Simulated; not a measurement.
Property card for TiOF2

Method: DFT r2SCAN, scalar-relativistic, plane waves, PAW.

Settings: cutoff 500 eV, Γ-centred mesh 8×8×8 on the computed 4-atom cell, Gaussian smearing of 0.02 eV; no spin polarisation.

The structure is relaxed at this level of theory with its symmetry kept. Whether it is the stable form of this composition wasn't checked.

It takes space group P4/mmm (No. 123, tetragonal). The conventional cell has a = 3.904 Å, b = 3.904 Å, c = 3.664 Å, α = 90.00°, β = 90.00°, γ = 90.00°. Ti (site symmetry 4/mmm) has 2 O at 1.83 Å and 4 F at 1.95 Å as nearest neighbours. O (site symmetry 4/mmm) is surrounded by 2 Ti at 1.83 Å. F (site symmetry mmm) is surrounded by 2 Ti at 1.95 Å.

```
Volume per atom                                                                                                                             : 13.96 Å³
Formation energy from the elements' standard states (uncorrected)                                                                           : -3.460 eV/atom
Generalised Kohn–Sham band gap                                                                                                              : 2.58 eV, indirect from X to Γ
Löwdin character of the top 1 eV of the valence band                                                                                        : O 2p 76 %, F 2p 13 %, Ti 3d 9 %
Löwdin character of the lowest 1 eV of the conduction band                                                                                  : Ti 3d 90 %
Electron masses at the edge by Cartesian direction of the standard setting (m_e; degenerate bands sorted by energy; no spin-orbit coupling) : x: 1.0; y: 1.0; z: 26
Hole masses at the edge by Cartesian direction of the standard setting (m_e; degenerate bands sorted by energy; no spin-orbit coupling)     : x: 1.3; y: over 30; z: 0.41
Bulk modulus                                                                                                                                : 140 GPa
Its pressure derivative                                                                                                                     : 4.6
Bader charges (e)                                                                                                                           : Ti (1 in the cell) 2.47, O (1 in the cell) -1.05, F (2 in the cell) -0.71
```

A ferromagnetic start lost its moments in a first run, so spin was left out; other magnetic orders weren't tried.

Cost: 8 runs of about 4.9 core-minutes in all, on Arm Neoverse V2 (shared hosts).